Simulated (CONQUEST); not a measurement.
Input of a CONQUEST 1.3 run:

Conquest_input

```
IO.Title YN
IO.Coordinates coords.dat
IO.FractionalAtomicCoords F
IO.Iprint 2
IO.Iprint_init 1
General.NumberOfSpecies 3
General.PseudopotentialType hamann
General.DistanceUnits A
AtomMove.TypeOfRun static
AtomMove.FullStress T
Grid.GridCutoff 120
DM.SolutionMethod diagon
Diag.MPMesh T
Diag.GammaCentred T
Diag.MPMeshX 8
Diag.MPMeshY 8
Diag.MPMeshZ 6
Diag.kT 0.00367493
minE.SCTolerance 1e-6
SC.MaxIters 100
IO.AtomChargeOutput T
Spin.SpinPolarised T
Spin.FixSpin F
SC.LinearMixingFactor 0.3
SC.MaxPulay 3
SC.LateStageReset 2
IO.DumpChargeDensity T
IO.DumpTotPot T
%block ChemicalSpeciesLabel
1 88.910 Y_1
2 88.910 Y_2
3 14.010 N
%endblock
%block Y_1
Atom.SpinNeUp 5.7500
Atom.SpinNeDn 5.2500
%endblock
%block Y_2
Atom.SpinNeUp 5.2500
Atom.SpinNeDn 5.7500
%endblock
%block N
Atom.SpinNeUp 2.5000
Atom.SpinNeDn 2.5000
%endblock
```

The input coords.dat:

```
    3.4485597720     0.0000000000     0.0000000000
    0.0000000000     3.4485597720     0.0000000000
    0.0000000000     0.0000000000     4.8770000000
4
  1.6364674842   1.7710026981   2.4305968215 1 T T T
  3.3607473702   0.0467228121   4.8690968215 2 T T T
  1.6389107888   1.6427938671   4.8324778670 3 T T T
  3.3631906748   3.3670737531   2.3939778670 3 T T T
```

Potentials or basis: PseudoDojo NC LDA, SZP, grid cutoff 120 Ha.

Command:

```bash
$ Conquest
```

Question: Predict the band gap on the k mesh.

Answer: 0.24 eV.

Question: What does it give for the largest force?

Answer: 0.304 eV/Å.

Question: Predict the pressure.

Answer: -1.9 GPa.

Forces in eV/Å, atoms in the order of the input:
```
Y   -0.002 -0.294 -0.081
Y   -0.002 -0.294 -0.081
N   -0.011  0.282  0.101
N   -0.011  0.282  0.101
```

Caveat: the log labels positions in bohr as Å; the atomic basis is small; the box holds several primitive cells, so bands are folded and the points are those of the box's own zone; the basis of atomic orbitals isn't converged, which shifts pressures, moduli and gaps. A k mesh can miss the band edges.

Cost: the LDA single point behind this took 2.9 min (wall time) on one thread of Intel Xeon Platinum 8559C (Emerald Rapids). The host was shared with other jobs.
